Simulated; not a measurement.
# W2B (BW2-type): equation of state

The task here is to estimate one member of a computed series from the others.

Computed with an electronic-structure code (DFT PBE, scalar-relativistic, plane waves, PAW, unless a step's input says otherwise).

1 further run of the same task is left out (it didn't finish). Runs told in other sessions of the task aren't counted.

### Starting point

Symmetry: I4/mcm, No. 140, tetragonal system. The conventional cell has a = 5.583 Å, b = 5.583 Å, c = 4.787 Å, α = 90.00°, β = 90.00°, γ = 90.00°. B (site symmetry 422) is surrounded by 8 W at 2.39 Å and 2 B at 2.39 Å. Around W (site symmetry m2m) lie 4 B at 2.39 Å and 3 W at 2.69 to 2.70 Å.

Coordinates:

```xyz
6
Lattice="-2.7913 2.7913 2.3937 2.7913 -2.7913 2.3937 2.7913 2.7913 -2.3937" Properties=species:S:1:pos:R:3 pbc="T T T"
B     0.0000    0.0000    1.1969
B     0.0000    0.0000    3.5906
W     0.9521    3.7434    0.0000
W     1.8392    0.9521    0.0000
W     1.8392   -0.9521    2.3937
W     0.9521    1.8392    2.3937
```

An earlier run at PBE left this cell at 12.433 Å³/atom and 0.01 GPa (8×8×8 mesh).

Volume factors to run: 0.980, 1.020, 0.960, 1.040, 1.070, 1.100, 0.945.

The first run:

input.yaml reads:

```yaml
crystal:
  lattice:
    - [-2.7725388841, 2.7725388841, 2.3776675851]
    - [2.7725388841, -2.7725388841, 2.3776675851]
    - [2.7725388841, 2.7725388841, -2.3776675851]
  atoms:
    - { symbol: B, position: [0.25, 0.25, 0.0] }
    - { symbol: B, position: [0.75, 0.75, 0.0] }
    - { symbol: W, position: [0.6705533662, 0.1705533662, 0.8411067324] }
    - { symbol: W, position: [0.1705533662, 0.3294466338, 0.5] }
    - { symbol: W, position: [0.3294466338, 0.8294466338, 0.1588932677] }
    - { symbol: W, position: [0.8294466338, 0.6705533662, 0.5] }
basis:
  ecutwfc: 420
  ecutrho_ratio: 4
kpoints:
  mp_grid: { grid: [8, 8, 8] }
hamiltonian:
  xc: pbe
scf:
  occupations: { method: gaussian, width: 0.05 }
output:
  forces: true
  stress: true
  eigenvalues: true
relax:
  f_tol: 0.01
  max_steps: 40
  cell: { stress_tol: 0.1, fix: [volume] }
```

Started as:

```
> dft run input.yaml --threads 4 --pin off --max-ram 7168MiB --backend cpu --events-out ev --progress --plain --runs-dir out
```

Among the steps run: Scaling the volume by 0.980; At 1.020 of the relaxed volume; Volume × 0.960; Scaling the volume by 1.040; Volume × 1.070; At 1.100 of the relaxed volume; At 0.945 of the relaxed volume.

One table of the session follows, with a row left open; its other results are not shown here.

It belongs to the step «The fit». 

```
volume (Å³/atom)  energy (meV/atom)  pressure (GPa)
          11.750              42.50           20.86
          11.936              21.92           14.59
          12.185               5.30            6.93
          12.433               0.00            0.01
          12.682               4.90           -6.23
          12.931                  ?               ?
          13.304              55.43          -19.27
          13.677             107.82          -25.58
```

**Question.** Estimate the row for volume (Å³/atom) = 12.931.

Worked estimate for «energy (meV/atom)». A straight line through the neighbours (12.682, 4.90) and (13.304, 55.43) gives 4.90 + (55.43 − 4.90) × (12.931 − 12.682) / (13.304 − 12.682) = 25.13; a parabola fitted to 4 rows on both sides gives 19.43.

As computed: energy (meV/atom): 18.99; pressure (GPa): -11.86. In «energy (meV/atom)» the line misses by +6.14 and the parabola by +0.44.

Wall time of the runs with 6 atoms in the input, where recorded: PBE fixed-volume relaxation (7 runs), 9.6 to 12 s each; PBE single point, 28 s. They ran on 4 threads of Arm Neoverse V2. Each time covers all that its run computed. The hosts were shared, and the program was a development build.
